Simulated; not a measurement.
# How far is PAW off for CaFeO₂?

```yaml
crystal:
  lattice:
    - [3.89079, 0.00000, 0.00000]
    - [0.00000, 3.89079, 0.00000]
    - [0.00000, 0.00000, 3.35433]
  atoms:
    - { symbol: Ca, position: [0.50000, 0.50000, 0.50000] }
    - { symbol: Fe, position: [0.00000, 0.00000, 0.00000] }
    - { symbol: O, position: [0.50000, 0.00000, 0.00000] }
    - { symbol: O, position: [0.00000, 0.50000, 0.00000] }
```

Atoms are numbered in the order listed.

The geometry is COD entry 4124115, unchecked; take it as a test cell.

Semilocal functionals without U often leave such compounds metallic or with too small a gap, and the real magnetic order may differ.

The magnetic state is the one reached from the start moments; no search over orders was made, so it needn't be the ground state.

All numbers are computed: DFT, PBE, PAW with the program's default frozen-core files, scalar-relativistic; DFT, PBE, all-electron LAPW, scalar-relativistic.

For PAW: a Γ-centred 9×9×10 k mesh, Fermi–Dirac smearing of 0.03 eV, cutoff 420 eV, spin-polarised from start moments Fe2 3 μB. LAPW targets a basis error of 1 meV/atom. The runs share mesh, smearing and spin set-up. Plane-wave (PAW) pressures include the program's estimate of the Pulay term.

Stress and pressure are positive in compression.

Levels count from the Fermi level.

PAW results:

```tsv
quantity	PAW
pressure (GPa)	-5.51
stress xx (GPa)	-4.99
stress zz (GPa)	-6.56
moment of the cell (μB)	3.185
highest filled spin-up level at A (eV)	-1.532
lowest empty spin-up level at A (eV)	0.322
highest filled spin-up level at Z (eV)	-2.102
lowest empty spin-up level at Z (eV)	3.358
```

Question: What does LAPW (all electrons) give for the same quantities?

Answer: 
```csv
quantity,LAPW
pressure (GPa),-5.54
stress xx (GPa),-5.02
stress zz (GPa),-6.57
moment of the cell (μB),3.180
highest filled spin-up level at A (eV),-1.535
lowest empty spin-up level at A (eV),0.319
highest filled spin-up level at Z (eV),-2.099
lowest empty spin-up level at Z (eV),3.356
```

Run times: of two timed runs behind this (inputs of 4 atoms), the shorter needed 44 s of wall time and the longer 3.7 min, on one thread (processor not recorded). The program was a development build.
